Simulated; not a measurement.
# How much does the functional matter for the cell of Ta₄GaSe₈?

The starting cell is an entry of the Crystallography Open Database, a measured cell (2005, 293 K):

```
Ta Ga Se
1.0
     0.00000    5.17900    5.17900
     5.17900    0.00000    5.17900
     5.17900    5.17900    0.00000
Ta Ga Se
4 1 8
Cartesian
  6.2404 6.2404 6.2404
  6.2404 4.1176 4.1176
  4.1176 4.1176 6.2404
  4.1176 6.2404 4.1176
  0.0000 0.0000 0.0000
  3.7734 3.7734 3.7734
  3.7734 6.5846 6.5846
  6.5846 6.5846 3.7734
  6.5846 3.7734 6.5846
  8.9555 8.9555 8.9555
  8.9555 6.5815 6.5815
  6.5815 6.5815 8.9555
  6.5815 8.9555 6.5815
```

Atoms and cell were relaxed at zero pressure with plane-wave PAW DFT (one set of PAW datasets, made under PBE, for all functionals; 420 eV, r2SCAN 500 eV; 6×6×6 Γ-centred mesh, fermi-dirac occupations of width 0.100 eV; no spin polarisation, no spin-orbit coupling, no dispersion correction), keeping the symmetry (F-43m, No. 216).

Four functionals were used, LDA, PBEsol, PBE and r2SCAN. Their relaxed conventional cells, unnamed:

| run | a (Å) | volume (Å³/atom) |
| --- | --- | --- |
| A | 10.446 | 21.92 |
| B | 10.506 | 22.30 |
| C | 10.340 | 21.26 |
| D | 10.254 | 20.73 |

Q: Which run is LDA's and which PBE's?

A: D is LDA, which overbinds and gives the smallest cell, and B is PBE, as a rule the largest. Of the two between, C is PBEsol and A is r2SCAN, an order that varies from crystal to crystal. Formation energies in eV an atom: LDA -0.788, PBEsol -0.777, PBE -0.754, r2SCAN -0.883.

Caveats: each relaxation keeps the start's symmetry, so a distorted cell may lie lower; computed cells are at 0 K with fixed nuclei; no spin-orbit coupling, which moves formation energies of heavy elements; formation energies are at zero smearing against the elements' usual phases under the same functional, gases as free molecules, uncorrected.

Cost: 5 timed runs behind this (inputs of 13 atoms) took 79 s to 3.2 min of wall time each (median 1.8 min), on 4 threads of Arm Neoverse V2. Launch command: `dft run input.yaml --threads 4 --pin off --max-ram 10240MiB --backend cpu --events-out ev --progress --plain --runs-dir out`. The hosts were shared, so the times are rough. The program was a development build.
